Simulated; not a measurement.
**Zr3N4 stretched along one axis: stress and gap**

Cell: an entry of the Crystallography Open Database (COD), ions relaxed with PBE at fixed cell.

```
Zr N
1.0
    -3.37000    3.37000    3.37000
     3.37000   -3.37000    3.37000
     3.37000    3.37000   -3.37000
Zr N
6 8
Direct
  0.25000 0.62500 0.37500
  0.37500 0.25000 0.62500
  0.75000 0.87500 0.12500
  0.12500 0.75000 0.87500
  0.62500 0.37500 0.25000
  0.87500 0.12500 0.75000
  0.13742 0.13742 0.13742
  0.86258 0.50000 0.00000
  0.50000 0.00000 0.36258
  0.00000 0.86258 0.50000
  0.36258 0.50000 0.00000
  0.63742 0.63742 0.63742
  0.00000 0.36258 0.50000
  0.50000 0.00000 0.86258
```

Atoms are numbered from 1 in the order listed; like atoms form one site, named after its first atom.

Level of theory: DFT, PBE, plane waves and PAW, scalar-relativistic, 420 eV cutoff, Γ-centred 6×6×6 k-points, Fermi–Dirac smearing 0.02 eV.

The cell is stretched along z (the third Cartesian axis of the run's cell), x and y held, and the ions relax again each time. Tension counts as positive.

| strain along z (%) | stress along z (GPa) | stress along x (GPa) | gap on the k-mesh (eV) |
| --- | --- | --- | --- |
| -3 | -18.3 | -9.0 | 0.60 |
| -2 | -13.1 | -7.1 | 0.65 |
| -1 | ? | ? | ? |
| 0 | -4.2 | -4.2 | 0.73 |
| +1 | 0.0 | -2.5 | 0.68 |
| +2 | 3.2 | -1.6 | 0.63 |
| +3 | 6.0 | -0.7 | 0.60 |

**Question.** Estimate the row at -1 % from the others.

**Answer.** stress along z (GPa): -8.3; stress along x (GPa): -5.5; gap on the k-mesh (eV): 0.69. Worked: parabolas through the other 6 rows give -8.3 and -5.5 GPa at -1 %. Their slopes at zero strain are 407 GPa (C₁₁) and 139 GPa (C₁₂). They hold at this cell, where the calculated pressure is 4.2 GPa. The gap doesn't change in one direction over the range: it is largest at 0 % (0.73 eV) and smallest at +3 % (0.60 eV), so no single slope describes it.

PBE gaps are too small, by a third to a half in many semiconductors; their changes with strain are better.

All values belong to this cell and structure model.

Run times: 7 timed runs behind this (inputs of 14 atoms) needed 18 to 39 s of wall time each (median 33 s), on 4 threads of Intel Xeon Platinum 8259CL (Skylake/Cascade Lake). Launch command: `dft run input.yaml --threads 4 --pin off --max-ram 8192MiB --backend cpu --events-out ev --progress --plain --runs-dir out`. The hosts were shared, and the program was a development build.
